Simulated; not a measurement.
KSc₂F₇: zone-centre modes

Method: DFT PBEsol, scalar-relativistic, plane waves, PAW. Settings: plane waves to 420 eV, k-mesh 4×4×6 (Γ-centred), Gaussian smearing 0.05 eV. No spin polarisation.

Reference structure (relaxed at this level; it needn't be the usual structure):

```
K Sc F
1.0
     3.25351   -5.29233    0.00000
     3.25351    5.29233    0.00000
     0.00000    0.00000    4.03488
K Sc F
1 2 7
Direct
  0.00000 0.00000 0.00000
  0.30693 0.69307 0.50000
  0.69307 0.30693 0.50000
  0.29775 0.70225 0.00000
  0.70225 0.29775 0.00000
  0.33372 0.04428 0.50000
  0.66628 0.95572 0.50000
  0.04428 0.33372 0.50000
  0.95572 0.66628 0.50000
  0.50000 0.50000 0.50000
```

Harmonic modes by finite displacements of 0.02 Å, without the LO–TO term.

(1) At this geometry, is the structure stable against these modes?

(2) List the wavenumbers in cm⁻¹.

Results:

(1) Yes: no mode is imaginary beyond 10 cm⁻¹, and only the three translations lie near zero.

(2) 0, 0, 0, 80, 90, 99, 101, 116, 129, 141, 150, 156, 159, 170, 183, 201, 238, 292, 315, 326, 354, 365, 366, 374, 383, 438, 455, 457, 473, 532.

Cost: 1 run of about 4.3 core-minutes, on Arm Neoverse V2 (shared hosts).